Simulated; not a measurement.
Elastic constants of SnS at 3 GPa (stress–strain coefficients): input and output

Computed with DFT PBEsol, scalar-relativistic, plane waves, PAW.

Launched with:
```bash
dft run input.yaml --threads 1 --pin off --max-ram 3072MiB --backend cpu --events-out ev --progress --plain --runs-dir out
```

Input (bare energies are in eV):
```yaml
crystal:
  lattice:
    - [0.0, 2.8272813072, 2.8272813072]
    - [2.8272813072, 0.0, 2.8272813072]
    - [2.8272813072, 2.8272813072, 0.0]
  atoms:
    - { symbol: Sn, position: [0.5, 0.5, 0.5] }
    - { symbol: S, position: [0.0, 0.0, 0.0] }
basis:
  ecutwfc: 420
kpoints:
  mp_grid: { grid: [8, 8, 8] }
hamiltonian:
  xc: pbesol
scf:
  occupations: { method: fixed }
output:
  forces: true
  stress: true
  eigenvalues: true
elastic:
  mode: relaxed_ion
  stencil: two_point
```

From the output:
```
--- Elastic constants: 2 strain directions × 2 members + reference (group order 48) ---
  dense FFT box of the reference and of every strained cell: 27×27×27
  strains applied: 11, 23; error gains: componentwise 1.00 (the most a stress slope's error grows in a printed constant), spectral 1.73 (1 for all six strains in a standard setting)
  C = ∂σ_k/∂η_j (tension-positive GPa; Voigt order 11 22 33 23 13 12):
       186.229     16.663     16.663     -0.000      0.000      0.000
        16.663    186.229     16.663      0.000     -0.000     -0.000
        16.663     16.663    186.229      0.000      0.000      0.000
         0.000     -0.000     -0.000     18.373     -0.000     -0.000
        -0.000      0.000      0.000      0.000     18.373      0.000
        -0.000      0.000     -0.000     -0.000     -0.000     18.373
  reference stress σ⁰ (GPa):     -2.998     -2.998     -2.998      0.000      0.000     -0.000
  C* (energy form; C + prestress term) asymmetry max|C*_kj − C*_jk| = 1.776e-15 GPa — a small one proves nothing (zero by symmetry where the batch's group is 432, −43m or m−3m); a large one is finite-difference/SCF noise where every solve ...
  moduli (Voigt/Reuss/Hill, GPa): K = 73.18/73.18/73.18   G = 44.94/26.76/35.85   E = 92.44   ν = 0.289
  mechanically stable: yes (min eigenvalue of sym C = 18.37 GPa)
  strain η (Voigt 11):  stress-route row diagonal C_11 = 186.23 GPa, energy-path curvature d²(F+E_count+ΔE)/dδ²/Ω₀ = 186.24 GPa
         δ    σ_11 (GPa) F (eV) n_scf n_hpsi n_pw
    -2.000e-3      -3.3742       -6835.5465665       7   14846    899   relax 0 steps, max|allowed force component| 1.00e-29 eV/Å
     2.000e-3      -2.6292       -6835.5499507       5   13228    903   relax 0 steps, max|allowed force component| 3.83e-29 eV/Å
  strain η (Voigt 23):  stress-route row diagonal C_44 = 18.37 GPa, energy-path curvature d²(F+E_count+ΔE)/dδ²/Ω₀ = 19.87 GPa
         δ    σ_23 (GPa) F (eV) n_scf n_hpsi n_pw
    -2.000e-3      -0.0367       -6835.5483536       7   23249    903   relax 0 steps, max|allowed force component| 7.77e-29 eV/Å
     2.000e-3       0.0367       -6835.5483536       5   20714    903   relax 0 steps, max|allowed force component| 7.87e-29 eV/Å
```

Time: 14 s on 1 thread of Arm Neoverse V2, on a shared host, peak memory 0.35 GiB.

This rock-salt form isn't the usual stable structure of the compound at low pressure.